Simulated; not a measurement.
SiRu: equation of state with PBEsol

Crystal: SiRu.

```
Ru Si
1.0
     2.91612    0.00000    0.00000
     0.00000    2.91612    0.00000
     0.00000    0.00000    2.91612
Ru Si
1 1
Direct
  0.00000 0.00000 0.00000
  0.50000 0.50000 0.50000
```

The cell comes from a database or a generator and needn't be the stable form of this composition.

- Program: an electronic-structure code
- Task: equation of state
- Functional: PBEsol
- Potentials or basis: all-electron LAPW, scalar-relativistic
- Basis error allowed: 0.0005 eV/atom
- k mesh: 9 × 9 × 9
- Occupations: fermi-dirac, width 0.05 eV
- Spin: no spin polarisation

| Quantity | Value |
| --- | --- |
| Equilibrium volume | 12.33 Å³/atom |
| Bulk modulus | 279 GPa |
| Pressure derivative of the bulk modulus | 4.4 |

Energy against volume, from the lowest point:
| volume (Å³/atom) | energy (meV/atom) |
| --- | --- |
| 11.655 | 35.69 |
| 11.903 | 13.71 |
| 12.151 | 2.15 |
| 12.399 | 0.00 |
| 12.647 | 6.31 |
| 12.895 | 20.20 |
| 13.143 | 40.86 |

All runs of the series together: 27 s on 1 thread of Intel(R) Xeon(R) 6975P-C (Granite Rapids), with other jobs on the host.
